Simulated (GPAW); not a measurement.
Crystal: Cl.

```
Cl
1.0
     3.14500   -2.25000    0.00000
     3.14500    2.25000    0.00000
     0.00000    0.00000    8.21000
Cl
4
Cartesian
  3.1450 0.5850 3.2840
  3.1450 1.6650 7.3890
  3.1450 -0.5850 4.9260
  3.1450 -1.6650 0.8210
```

```yaml
Program: GPAW 26.7.0
Task: relaxation of cell and atoms
Functional: PBEsol
Dispersion: D3(BJ)+ATM
Potentials_or_basis: PAW data sets generated in the run's folder for this functional
Cutoff: 600 eV
Basis: pw
k_mesh: 5 × 5 × 3
Occupations: fermi-dirac, width 0.05 eV
Spin: no spin polarisation
```

At the start: pressure -1.5 GPa; volume 29.05 Å³/atom.

Problem. Where does the relaxation end?

Solution. Over 24 steps the energy falls by 43.5 meV/atom and the volume is 23.72 Å³/atom (-18.4 %); space group Cmce (No. 64, to 0.05 Å).

Step by step:
```csv
step,energy change (eV),largest force (eV/Å),pressure (GPa),volume (Å³)
1,0.0000,0.1267,-1.47,116.19
2,-0.0040,0.1004,-1.30,115.86
3,-0.0192,0.4025,-0.52,113.65
4,-0.0328,0.5812,-0.11,111.46
5,-0.0752,0.9453,1.39,102.09
6,-0.0997,0.6987,1.15,100.18
7,-0.1294,0.0892,-0.42,100.28
8,-0.1297,0.1194,-0.25,98.91
9,-0.1309,0.1206,-0.29,98.78
10,-0.1520,0.2483,-0.63,94.87
11,-0.1557,0.1917,-0.32,93.22
12,-0.1583,0.0679,0.02,93.05
13,-0.1591,0.0209,0.16,93.31
14,-0.1593,0.0234,0.17,93.35
15,-0.1637,0.1136,0.34,94.07
16,-0.1688,0.1454,0.34,94.89
17,-0.1736,0.0633,0.10,95.96
18,-0.1738,0.0293,0.03,95.89
19,-0.1737,0.0084,-0.04,95.61
20,-0.1737,0.0100,-0.04,95.60
21,-0.1741,0.0310,-0.07,95.40
22,-0.1741,0.0382,-0.07,95.17
23,-0.1740,0.0270,-0.04,94.90
24,-0.1741,0.0081,-0.01,94.87
```

Final structure:
```cif
data_structure
_symmetry_space_group_name_H-M 'P 1'
_symmetry_Int_Tables_number 1
_cell_length_a 3.6956
_cell_length_b 3.6956
_cell_length_c 7.8829
_cell_angle_alpha 89.999
_cell_angle_beta 90.001
_cell_angle_gamma 61.786
_cell_volume 94.87
loop_
_atom_site_label
_atom_site_type_symbol
_atom_site_fract_x
_atom_site_fract_y
_atom_site_fract_z
_atom_site_occupancy
Cl1 Cl 0.36713 0.63287 0.38736 1
Cl2 Cl 0.13300 0.86700 0.88741 1
Cl3 Cl 0.63287 0.36713 0.61264 1
Cl4 Cl 0.86700 0.13300 0.11259 1
```

Caveat: the real-space grid changes only in steps as the cell moves; the volume moved by over 15 % at a fixed basis, so the end points are rough.

Cost: the GPAW run behind this (4 atoms in its input) took 8.4 min (wall time) on one thread of Intel Xeon 6975P-C (Granite Rapids). The host was shared, so the time is rough.
